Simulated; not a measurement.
# LaSi2 from LDA upwards

The starting cell is an entry of the Crystallography Open Database (1951):

```
La Si
1.0
    -2.14050    2.14050    6.87500
     2.14050   -2.14050    6.87500
     2.14050    2.14050   -6.87500
La Si
2 4
Direct
  0.00000 0.00000 0.00000
  0.75000 0.25000 0.50000
  0.41600 0.41600 0.00000
  0.16600 0.66600 0.50000
  0.33400 0.83400 0.50000
  0.58400 0.58400 0.00000
```

Atoms and cell were relaxed at zero pressure with plane-wave PAW DFT (one set of PAW datasets, made under PBE, for all functionals; 420 eV, r2SCAN 500 eV; 8×8×8 Γ-centred mesh, fermi-dirac occupations of width 0.100 eV; no spin polarisation, no spin-orbit coupling, no dispersion correction), keeping the symmetry (I4_1/amd, No. 141).

Task: How do the functionals compare with each other and with the entry?

Result: The relaxed conventional cells:

```tsv
functional	a (Å)	c (Å)	volume (Å³/atom)	formation energy (eV/atom)
LDA	4.239	13.759	20.61	-0.716
PBEsol	4.268	13.849	21.02	-0.726
PBE	4.341	13.869	21.78	-0.664
r2SCAN	4.378	13.691	21.87	-0.706
the entry	4.281	13.750	21.00	–
```

LDA gives the smallest volume and r2SCAN the largest, 6.1 % more. Against the entry's volume: LDA -1.9 %, PBEsol +0.1 %, PBE +3.7 %, r2SCAN +4.1 %. No verdict is drawn from this: the entry is old or was flagged in a check, so the entry may be off as well as the functionals. The formation energies span 0.06 eV an atom, lowest under PBEsol.

Caveats: each relaxation keeps the start's symmetry, so a distorted cell may lie lower; computed cells are at 0 K with fixed nuclei, while the entry holds thermal expansion, often some tenths of a per cent in volume and more in soft crystals; the relaxed cell lies far from the entry, by an error of the functional or of the entry; formation energies are at zero smearing against the elements' usual phases under the same functional, gases as free molecules, uncorrected.

Run times: 5 timed runs behind this (inputs of 6 atoms) needed 39 s to 1.8 min of wall time each (median 43 s), on 2 threads of Intel Xeon Platinum 8259CL (Skylake/Cascade Lake). Launch command: `dft run input.yaml --threads 2 --pin off --max-ram 5632MiB --backend cpu --events-out ev --progress --plain --runs-dir out`. The hosts were shared, so the times are rough. The program was a development build.
